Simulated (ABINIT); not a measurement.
SnPt:

```xyz
4
Lattice="4.1014 0.0000 0.0000 -2.0507 3.5519 0.0000 0.0000 0.0000 5.4405" Properties=species:S:1:pos:R:3 pbc="T T T"
Pt    0.0000    0.0000    2.7203
Pt    0.0000    0.0000    0.0000
Sn    2.0507    1.1840    4.0804
Sn    0.0000    2.3679    1.3601
```

```yaml
Program: ABINIT 10.8.3 (patched build)
Task: relaxation of cell and atoms
Functional: r2SCAN
Potentials_or_basis: JTH PAW PBE v2.0
Cutoff: 707 eV
k_mesh: 5 × 5 × 3
Occupations: fermi-dirac, width 0.05 eV
Spin: no spin polarisation
```

At the start: pressure 4.2 GPa; volume 19.81 Å³/atom.

**Question.** Where does the relaxation end?

**Answer.** Over 7 steps the energy falls by 7.0 meV/atom and the volume is 20.38 Å³/atom (+2.8 %); space group P6_3/mmc (No. 194, to 0.05 Å).

Step by step:
| step | energy change (eV) | largest force (eV/Å) | pressure (GPa) | volume (Å³) |
| --- | --- | --- | --- | --- |
| 1 | 0.0000 | 0.0000 | 4.18 | 79.26 |
| 2 | -0.0200 | 0.0000 | 2.15 | 80.27 |
| 3 | -0.0278 | 0.0000 | 0.16 | 81.39 |
| 4 | -0.0279 | 0.0000 | 0.00 | 81.49 |
| 5 | -0.0279 | 0.0000 | -0.03 | 81.51 |
| 6 | -0.0279 | 0.0000 | -0.04 | 81.52 |
| 7 | -0.0279 | 0.0000 | -0.01 | 81.51 |

Final structure:
```yaml
crystal:
  lattice:
    - [4.14134, 0.00000, 0.00000]
    - [-2.07067, 3.58651, 0.00000]
    - [0.00000, 0.00000, 5.48751]
  atoms:
    - { symbol: Pt, position: [0.00000, 0.00000, 0.50000] }
    - { symbol: Pt, position: [0.00000, 0.00000, 0.00000] }
    - { symbol: Sn, position: [0.66667, 0.33333, 0.75000] }
    - { symbol: Sn, position: [0.33333, 0.66667, 0.25000] }
```

Caveat: the k mesh is coarse (spacing up to 0.38 Å⁻¹), so the values aren't converged; the PAW data sets were made with another functional, which shifts forces and pressure a little.

Run time: the r2SCAN cell relaxation behind this (4 atoms in its input) took 5.2 min of wall time on 4 MPI ranks of Arm Neoverse V2. Launch command: `mpirun --bind-to none -np 4 abinit run.abi > log 2>&1`. The host was shared with other jobs, which can slow a run.
